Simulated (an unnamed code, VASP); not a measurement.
This is a calculation of Co for the unnamed code.

input.yaml

```yaml
crystal:
  lattice:
    - [2.4873648738, 0.0, 0.0]
    - [-1.2436824369, 2.1541211692, 0.0]
    - [0.0, 0.0, 23.1265790068]
  atoms:
    - { symbol: Co, position: [0.66666667, 0.33333334, 0.3243021805], spin: 2.0 }
    - { symbol: Co, position: [0.33333333, 0.66666666, 0.4086859779], spin: 2.0 }
    - { symbol: Co, position: [0.66666667, 0.33333334, 0.5], spin: 2.0 }
    - { symbol: Co, position: [0.33333333, 0.66666666, 0.5843837973], spin: 2.0 }
    - { symbol: Co, position: [0.66666667, 0.33333334, 0.6756978195], spin: 2.0 }
hamiltonian:
  xc: pbe
  pseudopotentials: { kind: paw }
magnetization:
  spin_polarized: true
kpoints:
  mp_grid: { grid: [12, 12, 1] }
scf:
  occupations: { method: fermi_dirac, width: 0.05 }
output:
  forces: true
  eigenvalues: true
efield:
  axis: 3
  dipole_correction: true
  ramp_width: 0.04
```

Potentials or basis: unnamed-code PAW.

Launch:

```console
$ dft run input.yaml --threads 4 --pin off --max-ram 11264MiB --backend cpu --events-out ev --progress --plain --runs-dir out
```

Problem. Translate it to VASP 6.6.1. Potentials there: VASP PAW PBE potentials, release 64 (Co).

Solution. As run (the cutoff follows the program's own potentials):

File INCAR:

```
  PREC = Accurate
  ENCUT = 520
  EDIFF = 1E-7
  ISMEAR = -1
  SIGMA = 0.05
  LREAL = F
  LASPH = T
  NELM = 150
  ALGO = Normal
  ISIF = 2
  LWAVE = F
  LCHARG = T
  ISPIN = 2
  MAGMOM = 2 2 2 2 2
  LORBIT = 11
  LMAXMIX = 4
  LDIPOL = T
  IDIPOL = 3
  DIPOL = 0.5 0.5 0.499
  GGA = PE
  LELF = T
  LVHAR = T
  LVACPOTAV = T
  NBANDS = 34
```

KPOINTS

```
regular mesh
0
Gamma
  12 12 1
```

Contents of POSCAR:

```
Co
1.0
    2.4873648738      0.0000000000      0.0000000000
   -1.2436824369      2.1541211692      0.0000000000
    0.0000000000      0.0000000000     23.1265790068
Co
5
Direct
    0.6666666700      0.3333333400      0.3243021805
    0.3333333300      0.6666666600      0.4086859779
    0.6666666700      0.3333333400      0.5000000000
    0.3333333300      0.6666666600      0.5843837973
    0.6666666700      0.3333333400      0.6756978195
```

Potentials or basis: VASP PAW PBE potentials, release 64 (Co).

Run with:

```console
$ cat potpaw_PBE.64/Co/POTCAR > POTCAR
$ mpirun -np 1 vasp_std > vasp.out
```

Both were run:

|  | VASP | unnamed code | unnamed code less VASP |
| --- | --- | --- | --- |
| gap on the k mesh at the Fermi level (eV) | none | none | - |
| rms of the force components (eV/Å) | 0.309 | 0.311 | +0.0016 |
| net moment per atom (μB) | 1.70 | 1.72 | +0.012 |
| size of the moment on the site where the two differ most (μB) | 1.71 | 1.77 | +0.065 |
| work function, face that differs most (eV) | 4.98 | 5.02 | +0.038 |

Site moments also hang on the region over which each program counts them. Atom by atom the forces differ by 0.014 eV/Å (rms over components). A gap of «none» marks a metal or a gap that the smearing closes. The functional is the same, so the differences come from potentials, cutoffs and numerics. The two sets of potentials don't hold the same shells in valence.

Cost of the runs:

|  | unnamed code | VASP |
| --- | --- | --- |
| wall time | 12 s | not given |
| run on | 4 threads | 1 core |
| processor | Arm Neoverse V2 | Intel Xeon 6975P-C (Granite Rapids) |
| launch command | `dft run input.yaml --threads 4 --pin off --max-ram 11264MiB --backend cpu --events-out ev --progress --plain --runs-dir out` | `mpirun -np 1 vasp_std > vasp.out` |

Each time is that of a single run on a shared host, so it is rough. A run may also have computed things that aren't shown. The unnamed code was a development build.
